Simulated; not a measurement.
Crystal: CuPt.

```
CELL_PARAMETERS angstrom
1.36230 0.78652 4.24445
-1.36230 0.78652 4.24445
0.00000 -1.57305 4.24445
ATOMIC_POSITIONS crystal
Pt 0.50000 0.50000 0.50000
Cu 0.00000 0.00000 0.00000
```

The cell comes from a database or a generator and needn't be the stable form of this composition.

| Quantity | Value |
| --- | --- |
| Program | unnamed code |
| Task | relaxation of cell and atoms |
| Functional | B3LYP |
| Potentials or basis | built-in PAW |
| Cutoff | 420 eV (not typed: the program's choice for these potentials) |
| k mesh | 6 × 6 × 6 |
| Occupations | fermi-dirac, width 0.05 eV |
| Spin | no spin polarisation |

At the start: volume 13.64 Å³/atom.

Problem. How do energy, volume and symmetry change on relaxing?

Solution. It ends after 6 steps and the volume is 14.48 Å³/atom (+6.1 %); space group R-3m (No. 166, to 0.05 Å).

The path:
```tsv
step	energy change (eV)	largest force (eV/Å)	volume (Å³)
1	0.0000	0.0000	27.29
2	-0.0489	0.0000	29.43
3	-0.0556	0.0000	29.00
4	-0.0560	0.0000	28.98
5	-0.0560	0.0000	28.96
6	-0.0570	0.0000	28.96
```

Final structure:
```cif
data_structure
_symmetry_space_group_name_H-M 'P 1'
_symmetry_Int_Tables_number 1
_cell_length_a 4.6290
_cell_length_b 4.6290
_cell_length_c 4.6290
_cell_angle_alpha 34.884
_cell_angle_beta 34.884
_cell_angle_gamma 34.884
_cell_volume 28.96
loop_
_atom_site_label
_atom_site_type_symbol
_atom_site_fract_x
_atom_site_fract_y
_atom_site_fract_z
_atom_site_occupancy
Pt1 Pt 0.50000 0.50000 0.50000 1
Cu1 Cu 0.00000 0.00000 0.00000 1
```

Caveat: the k mesh is coarse (spacing up to 0.45 Å⁻¹), so the values aren't converged, least of all with exact exchange; the plane-wave basis is chosen anew once the cell has moved, so the energies of steps on either side of that aren't comparable; the PAW data sets come from PBE, with cores solved anew for the run's functional, which leaves a small shift of forces and pressure.

Cost: the B3LYP cell relaxation behind this (2 atoms in its input) took 1.9 min of wall time on one NVIDIA H100 GPU, with 2 threads of AMD EPYC 7R13 (Zen 3). The host was shared, and the program was a development build.
